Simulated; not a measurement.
# NiTe2 (Melonite) (P-3m1): band structure with HSEsol

Aim: the band structure of NiTe2 (Melonite) with HSEsol.

Program: an electronic-structure code. These are calculated values, not measurements. Logs are shortened: lines on timing, memory, paths and dates and some standing lists are left out, and cuts for length are marked.

## 1. Starting point

It takes space group P-3m1 (No. 164, trigonal). Conventional cell: a = 3.861 Å, b = 3.861 Å, c = 5.297 Å, α = 90.00°, β = 90.00°, γ = 120.00°. Te (site symmetry 3m) is surrounded by 3 Ni at 2.59 Å. Ni (site symmetry -3m) is surrounded by 6 Te at 2.59 Å.

## 2. Band structure, HSEsol, collinear spin, ferromagnetic start

input reads:

```
crystal:
  lattice:
    - [3.861, 0.0, 0.0]
    - [-1.9305, 3.343724084, 0.0]
    - [0.0, 0.0, 5.297]
  atoms:
    - { symbol: Te, position: [0.6666666667, 0.3333333333, 0.75] }
    - { symbol: Te, position: [0.3333333333, 0.6666666667, 0.25] }
    - { symbol: Ni, position: [0.0, 0.0, 0.0], spin: 1.0 }
hamiltonian:
  xc:
    exchange: hjs_pbesol
    correlation: pbesol
    exx: { coeff: 0.25, omega: 0.207 }
  pseudopotentials: { kind: paw }
magnetization:
  spin_polarized: true
kpoints:
  mp_grid: { grid: [4, 4, 3] }
  band_path:
    path:
      - [[0.0, 0.0, 0.0], [0.5, 0.0, 0.0], [0.3333333333, 0.3333333333, 0.0], [0.0, 0.0, 0.0], [0.0, 0.0, 0.5], [0.5, 0.0, 0.5], [0.3333333333, 0.3333333333, 0.5], [0.0, 0.0, 0.5]]
      - [[0.5, 0.0, 0.5], [0.5, 0.0, 0.0]]
      - [[0.3333333333, 0.3333333333, 0.0], [0.3333333333, 0.3333333333, 0.5]]
    npoints: 4
scf:
  occupations: { method: fermi_dirac, width: 0.05 }
  n_extra_bands: 7
output:
  forces: true
  stress: true
  eigenvalues: true
  fatbands: false
  write_density: true
  write_potential: true
  elf: true
  volumetric_format: npy
```

Potentials or basis: built-in PAW.

Standard output:

```text
Warning: output.stress: scf.convergence.dr2_threshold = 1e-7 eV (the SCF's general default) is looser than the 3e-10 eV advised for a printed stress (1e-10 eV for each atom of the cell: 3). What an SCF threshold leaves in a stress goes as its square root, and in the free energy as the threshold itself, and one threshold admits the most on a small cell: of the crystals measured, under no hybrid functional and no lock of the moments, on runs that ended without the residual-converged pass, on stresses that held no estimate of that error, the worst erred by over 100 MPa in a component at 1e-7 eV an atom and by under 5 at 1e-10. Set scf.convergence.dr2_threshold to 3e-10 eV or tighter. The threshold is an SCF's pass mark: one that does not reach it within its budget of iterations ends unconverged, or closes short of it on a stop that the run arms, and scf.convergence.dr2_threshold's page says what that costs each kind of run
Warning: output.stress: scf.exx.energy_threshold = 1e-6 eV is looser than the 3e-8 eV advised for a stress under a hybrid functional (1e-8 eV for each atom of the cell: 3). Every SCF of the exchange loop can meet its threshold on dr2 while the loop round them stops early: no threshold on dr2 bounds what that leaves in the stress. Set scf.exx.energy_threshold to 3e-8 eV or tighter. The threshold is the loop's pass mark: a loop that does not reach it within its budget of cycles ends unconverged, and scf.exx.energy_threshold's page has the law
scf.n_extra_bands = 7 over 25 filled bands (N_el = 50.0): the run solves 32 bands
GPUs: using 1 of 1 available (devices: 1).
Engine: dft, x86_64-unknown-linux-gnu
Pseudopotentials: kind: paw
Pseudopotential: Te, paw, valence charge 16, recommended cutoff 420 eV (normal), Te.paw
Pseudopotential: Ni, paw, valence charge 18, recommended cutoff 420 eV (normal), Ni.paw
Functional definition: unnamed
  parameter a_1 = 0.25
  parameter omega_1 = 0.207/angstrom
  exchange = pbe_x(mu = 0.12345679012345678) + (-a_1)*hjs_pbesol_x_sr(omega_1) + a_1*exact_x_sr(omega_1)
  correlation = pbe_c(beta = 0.046)
device memory: the entry about to start is reckoned to put 1.2 GiB on a device that reports 34.9 GiB free (of which the cap on the GPU budget leaves the run 18.0 GiB)
GPU FFT provider: cuFFT
GPU libraries: cuBLAS 13.8.2, cuFFT 12.4.0, cuSOLVER 12.3.4
Crystal: 3 atoms, lattice volume = 68.385 Å³
Basis set: ecut = 420 eV, 1325 PW (Γ), exchange–correlation on 54×54×72 points (8 copies of the dense FFT grid, shifted against one another)
Bands: 32, of which v1, the nominal top of the filled ones, is band 25 counted from 1 (24 counted from 0)
Symmetry: 12 space group operations
Space group: P-3m1 (ITA 164), of the structure as read, at distance tolerance 4.1e-5 Å
Magnetic group: BNS 164.85 (UNI 1315), of the structure as read, at distance tolerance 4.1e-5 Å
k-points: 9 of 48
Non-local potential: Te, projectors of the file, l = 0: 2, l = 1: 2, l = 2: 2, l = 3: 2
Non-local potential: Ni, projectors of the file, l = 0: 3, l = 1: 2, l = 2: 3, l = 3: 1
PAW form: soft (Blöchl's): semilocal exchange-correlation on the pseudo side does not see the compensation charge
PAW frozen core: Te, regenerated for the run's functional, and the local potential with it (the file was generated under x = pbe(κ = 0.804, μ = 0.2195149727645171), c = pbe(β = 0.06672455060314922))
PAW frozen core: Ni, regenerated for the run's functional, and the local potential with it (the file was generated under x = pbe(κ = 0.804, μ = 0.2195149727645171), c = pbe(β = 0.06672455060314922))
PAW one-centre angular grid: Te, 590 points (default); XC on 64 Gauss nodes
PAW one-centre angular grid: Ni, 590 points (default); XC on 64 Gauss nodes
Initial density: superposition of atomic densities (chi_scale 0.1, normalization cell)
Starting moments: Σ|m| = 1 μB on 1 of 3 sites
Initial wavefunctions: pseudopotential atomic-orbital guess
GPU buffer pool allocated for 26244 grid points (all kernels)
GPU transforms: local potential and band sums: pruned to the plane-wave sphere, on 25×25×36
Functional: x = pbesol(κ = 0.804, μ = 0.12345679012345678), c = pbesol(β = 0.046), warm-up for x = hjs_pbesol + 0.25 (exact − hjs_pbesol) at short range (ω = 0.207 Å⁻¹), c = pbesol(β = 0.046)
iter 1 solved again at ethr=3.07e-2 eV; its pass at ethr=1.00e-1 eV (dr2=1.53e1 eV) is discarded
SCF iter   1: F=—  HF=-19610.654474 eV  |F-HF|=—  |Δ(HF+E_count)|=         —  Δρ=1.19e-1 (↑2.75e-2 ↓1.19e-1)  dr2=1.56e1  dr2_m=1.43e0  M=0.012 μB ∫|m|=0.212 μB  β_m=0.30  ethr=3.07e-2  ⟨swp⟩=2.1  Hψ=2772  notcnv=0
preconditioner: auto → none  [insulator: Δε(μ)=0.263 eV  Ē_g=10.253 eV  σ=0.050 eV  W_gap=0.86  n_scr=22 (ndim 8)  ℏωp=21.1 eV  f_vac=0.004  D(μ)=0.24/eV (n_scr^D=0)]
SCF iter   2: F=—  HF=-19615.436664 eV  |F-HF|=—  |Δ(HF+E_count)|=    4.78e0  Δρ=2.17e-1 (↑2.17e-1 ↓1.70e-1)  dr2=8.64e1  dr2_m=3.69e-1  M=0.147 μB ∫|m|=0.417 μB  β_m=0.30  ethr=3.07e-2  ⟨swp⟩=4.7  Hψ=1479  notcnv=0  defer=3
preconditioner: auto → Kerker (q_TF=auto, 2.590 Å⁻¹)  [metal: Δε(μ)=0.071 eV  Ē_g=9.048 eV  σ=0.050 eV  W_gap=0.33  n_scr=22 (ndim 8)  ℏωp=21.1 eV  f_vac=0.006  D(μ)=2.19/eV (n_scr^D=22)]
spin=Collinear: Kerker preconditioning applied to the charge; magnetization (m = ρ↑ − ρ↓) channel mixes plain (no charge-response kernel on spin).
SCF iter   3: F=—  HF=-19609.086915 eV  |F-HF|=—  |Δ(HF+E_count)|=    6.35e0  Δρ=5.40e-2 (↑9.49e-3 ↓5.40e-2)  dr2=2.99e0  dr2_m=4.13e-1  M=0.040 μB ∫|m|=0.209 μB  β_m=0.30  ethr=3.07e-2  ⟨swp⟩=4.3  Hψ=1465  notcnv=0  defer=1
SCF iter   4: F=—  HF=-19609.625015 eV  |F-HF|=—  |Δ(HF+E_count)|=   5.38e-1  Δρ=7.88e-2 (↑7.88e-2 ↓5.92e-2)  dr2=1.29e1  dr2_m=6.85e-2  M=0.162 μB ∫|m|=0.347 μB  β_m=0.30  ethr=5.98e-3  ⟨swp⟩=4.7  Hψ=1455  notcnv=0  defer=5
iter 5 solved again at ethr=3.07e-4 eV; its pass at ethr=5.98e-3 eV (dr2=1.54e-1 eV) is discarded
SCF iter   5: F=—  HF=-19608.786866 eV  |F-HF|=—  |Δ(HF+E_count)|=   8.38e-1  Δρ=2.19e-2 (↑5.24e-3 ↓2.19e-2)  dr2=1.59e-1  dr2_m=1.11e-1  M=0.103 μB ∫|m|=0.210 μB  β_m=0.30  ethr=3.07e-4  ⟨swp⟩=3.7  Hψ=2583  notcnv=0  defer=3
SCF iter   6: F=—  HF=-19608.779127 eV  |F-HF|=—  |Δ(HF+E_count)|=   7.74e-3  Δρ=1.19e-2 (↑1.19e-2 ↓7.13e-3)  dr2=1.85e-2  dr2_m=5.55e-2  M=0.121 μB ∫|m|=0.202 μB  β_m=0.30  ethr=3.07e-4  ⟨swp⟩=3.2  Hψ=1204  notcnv=0  defer=2
[... 208 lines left out ...]
Exchange kernel: α = 0.2500, screened, ω = 0.2070 Å⁻¹, Wigner–Seitz truncation, v(0) = 1036.7394 eV·Å³, q-mesh 4×4×3, nearest image of the exchange supercell L = 15.44 Å, pair-density grid 15×15×24, without the augmentation charges, whose exchange is taken in its separable form by FFT convolution over the k-point mesh (sized by the pseudopotential files, 24×24×36 at the most), smooth part of the exact exchange by density-matrix convolution in up to 1.74 GiB of GPU memory as planned if the GPU has room (build and FFT work areas not counted)
Frozen-core exchange: fock
iter 1 solved again at ethr=1.00e-12 eV; its pass at ethr=1.00e-1 eV (dr2=1.04e-11 eV) is discarded
SCF iter   1: F=—  HF=-19667.957951 eV  |F-HF|=—  |Δ(HF+E_count)|=         —  Δρ=2.03e-7 (↑1.47e-7 ↓2.03e-7)  dr2=2.41e-11  dr2_m=1.10e-11  M=0.416 μB ∫|m|=1.033 μB  β_m=0.30  ethr=2.05e-12 (applied; sched 1.00e-12)  ⟨swp⟩=8.2  Hψ=2114  notcnv=0
SCF iter   2: F=-19667.957951 eV  HF=-19667.957951 eV  |F-HF|=1.46e-11  |Δ(HF+E_count)|=  3.64e-12  Δρ=1.99e-7 (↑7.81e-8 ↓1.99e-7)  dr2=1.08e-11  dr2_m=7.90e-12  M=0.416 μB ∫|m|=1.033 μB  ethr=1.28e-12 (applied; sched 1.00e-12)  ⟨swp⟩=2.0  Hψ=1029  notcnv=0
SCF 9 converged in 2 iterations: F = -19667.957951 eV  dr2 = 1.08e-11
hybrid outer 8: dexx = +6.017e-12 eV, tail = 9.26e-11 eV
GPU FFT provider: cuFFT
GPU libraries: cuBLAS 13.8.2, cuFFT 12.4.0, cuSOLVER 12.3.4
GPU buffer pool allocated for 26244 grid points (all kernels)
GPU transforms: local potential and band sums: pruned to the plane-wave sphere, on 25×25×36
Exchange kernel: α = 0.2500, screened, ω = 0.2070 Å⁻¹, Wigner–Seitz truncation, v(0) = 1036.7394 eV·Å³, q-mesh 4×4×3, nearest image of the exchange supercell L = 15.44 Å, pair-density grid 15×15×24, without the augmentation charges, whose exchange is taken in its separable form by FFT convolution over the k-point mesh (sized by the pseudopotential files, 24×24×36 at the most), smooth part of the exact exchange by density-matrix convolution in up to 1.74 GiB of GPU memory as planned if the GPU has room (build and FFT work areas not counted)
Frozen-core exchange: fock
SCF iter   1: F=—  HF=-19667.957951 eV  |F-HF|=—  |Δ(HF+E_count)|=         —  Δρ=2.26e-7 (↑7.96e-8 ↓2.26e-7)  dr2=9.20e-12  dr2_m=1.05e-11  M=0.416 μB ∫|m|=1.033 μB  β_m=0.30  ethr=3.29e-12  ⟨swp⟩=5.6  Hψ=1241  notcnv=0
SCF iter   2: F=-19667.957951 eV  HF=-19667.957951 eV  |F-HF|=7.28e-12  |Δ(HF+E_count)|=  3.64e-12  Δρ=1.46e-7 (↑1.07e-7 ↓1.46e-7)  dr2=1.76e-11  dr2_m=4.66e-12  M=0.416 μB ∫|m|=1.033 μB  ethr=1.28e-12 (applied; sched 1.00e-12)  ⟨swp⟩=2.0  Hψ=1029  notcnv=0
SCF 10 converged in 2 iterations: F = -19667.957951 eV  dr2 = 1.76e-11
  Residual-converged pass: ⟨swp⟩=3.0  Hψ=948  notcnv=0  max |occ|·‖R‖ = 2.6e-7 eV (tolerance 2.7e-7 eV)  dr2=1.98e-11  dr2_m=4.75e-12  dr2_onsite=7.06e-12  max |Δocc| = 2.8e-14
hybrid outer 9: dexx = +3.708e-12 eV, tail = 8.73e-11 eV, Δε = 6.41e-6 eV (about 2.74e-5 eV left of the loop's levels), ΔF = 4.64e-6 eV/Å (tail 1.69e-5)
at 5 of the mixer's solves, all of them in the SCFs whose states led to this one, it left a direction of its history that read negative out of its fit and stepped the other way along it
device memory: the entry about to start is reckoned to put 0.6 GiB on a device that reports 67.9 GiB free (of which the cap on the GPU budget leaves the run 18.0 GiB)
NSCF: frozen V_eff on 39 k-points, pencils in batches of 32, up to order 144
this state was not tested for a lower state beside it, because the functional holds exact exchange (a hybrid, or Hartree-Fock), whose exchange loop this test does not read (fock_operator); the stability check (scf.self_checks: high) cannot read this state: a pseudopotential is PAW: the check reads norm-conserving sets alone
hybrid SCF converged: 9 outer / 109 inner (+16 warm-up), last move |dexx| = 3.71e-12 eV, tail = 8.73e-11 eV
Magnetization: 0.4160 μB (25.2080 up, 24.7920 down)
Absolute magnetization: 1.0373 μB (∫|ρ↑−ρ↓|, with the PAW one-centre terms)
Spin contamination: 0.1883 ħ² per cell (⟨S²⟩ above its minimum at these occupations)
Per-site moments (μB) at R_I (Å): [(-0.07194681422348698, 1.069540597423984), (-0.07194681422348714, 1.069540597423984), (0.6838022421689962, 1.069540597423984)]
Free energy (F): -19667.957951 eV
Frozen-core exchange: fock
Harris-Foulkes:  -19667.957951 eV  (|F-HF|=7.28e-12)
Internal energy: -19667.954184 eV  (E = F + TS)
E sigma→0 (E₀):  -19667.956067 eV
Entropy (-TS):   -0.003767 eV (-1.256 meV/atom)
Fermi energy:    12.063692 eV
--- Per-component energies (eV) ---
  E_band       = -945.872470
  E_kinetic    = 646.493436
  E_local      = -7039.668949  (includes V_loc(G=0)·N_el)
  E_nonlocal   = 27.950560
  E_hartree    = 3582.940348
  E_xc         = -267.870186
  E_vxc        = -255.483735  (∫ρ·V_xc dr)
  E_exx        = -186.277678  (= α·E_x^exact, valence–valence)
  E_paw        = -10709.114607  (= ΣΔE_a)
  E_vpaw       = -1118.488978  (= ΣTr[D̂ρ^β])
  E_aug_tail   = 0.000159  (compensation charges beyond the density's cutoff)
  E_ewald      = -5722.527031
  E_core_change = 0.119766  (= ΣΔE_core)
  E_smearing   = -0.003767  (= −TS)
  E_closure    = 0.000001  (closes the sum)
  Σ components = -19667.957951   (vs F -19667.957951, Δ=-3.64e-12)
--- Forces (eV/Å), atoms counted from 1 ---
  atom   1  Te     0.00000000     0.00000000     0.25913477
  atom   2  Te    -0.00000000    -0.00000000    -0.25913477
  atom   3  Ni    -0.00000000     0.00000000     0.00000000
  max |Σ_I F_I| component: 5.55e-17 eV/Å
--- Stress (GPa, compression-positive) ---
       -2.708877       0.000000       0.000000
        0.000000      -2.708877       0.000000
        0.000000       0.000000      -3.513851
  P = ⅓ Tr σ = -2.9772 GPa (-29.772 kbar)
--- Band table (eV; the first three rows and the last of 18) ---
  k-point 0 ↑: bands = ["-97.9823", "-56.9479", "-56.9479", "-56.8648", "-27.8763", "-27.8763", "-27.8762", "-27.8723", "-27.8515", "-27.8515", "-27.8261", "-27.8261", "-27.8258", "-27.8258", "-3.2354", "0.5250", "5.0319", "6.6733", "6.6733", "7.8073", "7.8073", "8.5080", "12.3697", "12.3697", "12.5792", "12.5792", "14.8224", "16.0335", "18.1169", "19.1366", "19.1366", "22.4268"]
  k-point 1 ↑: bands = ["-97.9824", "-56.9480", "-56.9480", "-56.8649", "-27.8753", "-27.8734", "-27.8712", "-27.8712", "-27.8591", "-27.8591", "-27.8264", "-27.8264", "-27.8228", "-27.8228", "-2.7003", "-0.8832", "6.7180", "6.7180", "6.8571", "7.8017", "7.8017", "9.0395", "11.8166", "11.8166", "12.3220", "13.2917", "13.2917", "16.7255", "18.2336", "18.2336", "18.6282", "20.5244"]
  k-point 2 ↑: bands = ["-97.9824", "-56.9476", "-56.9475", "-56.8645", "-27.8783", "-27.8751", "-27.8745", "-27.8713", "-27.8550", "-27.8499", "-27.8268", "-27.8238", "-27.8237", "-27.8205", "-2.4818", "0.5220", "5.8633", "6.6284", "6.8618", "7.3826", "7.7324", "8.2874", "8.8677", "10.0982", "10.9631", "13.4722", "13.8604", "16.4129", "19.2981", "19.3604", "19.5466", "20.2163"]
  k-point 8 ↓: bands = ["-96.8411", "-55.7128", "-55.7124", "-55.6610", "-27.8983", "-27.8975", "-27.8945", "-27.8812", "-27.8785", "-27.8769", "-27.8408", "-27.8391", "-27.8367", "-27.8347", "-1.0111", "-0.2557", "5.6471", "5.9365", "7.1153", "8.2154", "8.4226", "8.6253", "9.1448", "9.8797", "10.0781", "13.3026", "14.6225", "18.2508", "19.2656", "19.4114", "20.4423", "20.6331"]
```

Wall time 81 s (1 × NVIDIA H100 80GB HBM3 with 2 threads of AMD EPYC 7R13 (Zen 3), shared host); peak memory 1.7 GiB.

Results:

```yaml
Free_energy: -19667.9580 eV
Pressure: -3.0 GPa
Largest_force: 0.259 eV/Å
Band_gap_on_the_k_mesh: none (metal or under the smearing width)
Net_moment: 0.42 μB per cell
Absolute_moment: 1.04 μB per cell
Site_moments: Te -0.07; Ni +0.68 μB
```

Forces in eV/Å, atoms in the order of the input:
```
Te   0.000  0.000  0.259
Te   0.000  0.000 -0.259
Ni   0.000  0.000  0.000
```

Levels at the corners of the path, in eV from the Fermi level:
Spin up:
```tsv
point	band 21	band 22	band 23	band 24	band 25	band 26	band 27	band 28	band 29	band 30
Γ	-4.26	-3.56	0.31	0.31	0.52	0.52	2.76	3.97	6.05	7.07
M	-4.12	-4.04	-3.79	-3.40	-3.33	-0.67	1.90	3.48	6.33	6.39
K	-4.59	-4.13	-2.55	-2.55	-2.41	-1.38	-1.38	3.45	8.13	8.82
Γ	-4.26	-3.56	0.31	0.31	0.52	0.52	2.76	3.97	6.05	7.07
A	-4.26	-1.94	-1.33	-0.34	-0.34	1.39	1.39	5.11	5.94	5.94
L	-4.13	-4.09	-3.90	-2.37	-0.44	-0.02	0.82	4.86	5.35	6.75
H	-4.44	-4.41	-4.10	-3.63	-3.63	2.18	2.18	7.36	7.36	7.97
A	-4.26	-1.94	-1.33	-0.34	-0.34	1.39	1.39	5.11	5.94	5.94
L	-4.13	-4.09	-3.90	-2.37	-0.44	-0.02	0.82	4.86	5.35	6.75
M	-4.12	-4.04	-3.79	-3.40	-3.33	-0.67	1.90	3.48	6.33	6.39
K	-4.59	-4.13	-2.55	-2.55	-2.41	-1.38	-1.38	3.45	8.13	8.82
H	-4.44	-4.41	-4.10	-3.63	-3.63	2.18	2.18	7.36	7.36	7.97
```
Spin down:
```csv
point,band 23,band 24,band 25,band 26,band 27,band 28
Γ,0.05,0.05,1.50,1.50,2.46,3.97
M,-3.42,-2.94,-2.24,0.75,2.74,3.61
K,-2.57,-2.48,-2.48,0.51,0.51,3.50
Γ,0.05,0.05,1.50,1.50,2.46,3.97
A,-1.37,-0.57,-0.57,2.37,2.37,5.09
L,-2.56,-2.55,-0.70,1.08,1.93,4.93
H,-3.23,-2.30,-2.30,2.78,2.78,7.39
A,-1.37,-0.57,-0.57,2.37,2.37,5.09
L,-2.56,-2.55,-0.70,1.08,1.93,4.93
M,-3.42,-2.94,-2.24,0.75,2.74,3.61
K,-2.57,-2.48,-2.48,0.51,0.51,3.50
H,-3.23,-2.30,-2.30,2.78,2.78,7.39
```

Caveat: the k mesh is coarse (spacing up to 0.47 Å⁻¹), so the values aren't converged, least of all with exact exchange; the magnetic or orbital state may not be the lowest; spin-orbit coupling is left out, which moves the levels of the heavy elements; a cell with one magnetic atom can't hold antiferromagnetic order, which such compounds often take; the PAW data sets come from PBE, with cores solved anew for the run's functional, which leaves a small shift of forces and pressure; the thresholds are loose for stress.
